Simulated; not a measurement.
Input and command of a calculation (plane waves; scalar-relativistic PAW potentials unless the input names others):

```yaml
crystal:
  lattice:
    - [2.8827667353, 0.0, 0.0]
    - [-1.4413833676, 2.496549226, 0.0]
    - [0.0, 0.0, 4.86685]
  atoms:
    - { symbol: Al, position: [0.6666666667, 0.3333333333, 0.75] }
    - { symbol: Al, position: [0.3333333333, 0.6666666667, 0.25] }
basis:
  ecutwfc: 420
kpoints:
  mp_grid: { grid: [18, 18, 10], kspacing: 0.3 }
hamiltonian:
  xc: pbe
  dispersion: d3bj
scf:
  occupations: { method: gaussian, width: 0.15 }
  max_iter: 75
output:
  forces: true
  eigenvalues: true
  stress: true
```

```bash
dft run input.yaml --threads 1 --pin off --max-ram 2560MiB --backend cpu --events-out ev --progress --plain --runs-dir out
```

**Question.** What is wrong with this input?

**Answer.** The program refuses it, because of a mesh typed together with a spacing (kpoints.mp_grid.kspacing: not typed → 0.3). Without that key it is accepted.

Abridged log:
```
Error: invalid value for `kpoints.mp_grid.kspacing`: mutually exclusive with `grid` — set one or the other
```